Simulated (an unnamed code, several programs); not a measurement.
BaCu2S2 (I4/mmm) from a database of computed structures, relaxed with PBE in the unnamed code (plane waves, PAW): space group I4/mmm (No. 139), tetragonal; conventional cell a = 3.914 Å, c = 12.637 Å, 19.36 Å³ an atom. Around Ba lie 8 S at 3.28 Å; around Cu lie 4 S at 2.41 Å; around S lie 4 Cu at 2.41 Å and 4 Ba at 3.28 Å. The cell was then scaled with its shape and fractional coordinates held, which makes it stiffer than a relaxed compression. The values are computed, spin-unpolarised, and not measurements.

```
V (Å³/atom)  E (meV/atom)
     18.196         17.46
     18.776          4.10
     19.357          0.00
     20.518         13.96
```

Q: Pass a cubic E = c₀ + c₁u + c₂u² + c₃u³, with u = V − 19.212 Å³, through these points.

A: c₀ = 0.23, c₁ = -3.333, c₂ = 12.181, c₃ = -1.2095 (meV and Å³).

Q: Where is the minimum, and what bulk modulus follows?

A: dE/du = 0 at u = +0.140, so V₀ = 19.35 Å³. B = V₀ d²E/dV² = 19.35 × (2c₂ + 6c₃u) = 19.35 × 23.348 = 452 meV/Å³, and 1 meV/Å³ is 0.16022 GPa: 72 GPa. A third-order Birch-Murnaghan fit to all five points gives 19.36 Å³ and 72 GPa.

Q: Predict the energy and the pressure at the withheld volume, 19.938 Å³.

A: With u = +0.726: E ≈ 3.77 meV and P = −dE/dV ≈ -1.99 GPa. The run gives 3.70 meV and, from its stress, -1.98 GPa.

Timing: 5 of the runs behind this (PBE single point; inputs of 5 atoms) took 6.2 to 7 s of wall time each (median 6.6 s), on 2 threads of Arm Neoverse V2. Launch command: `dft run input.yaml --threads 2 --pin off --max-ram 3686MiB --backend cpu --events-out ev --progress --plain --runs-dir out`. The hosts were shared, and the unnamed code was a development build.
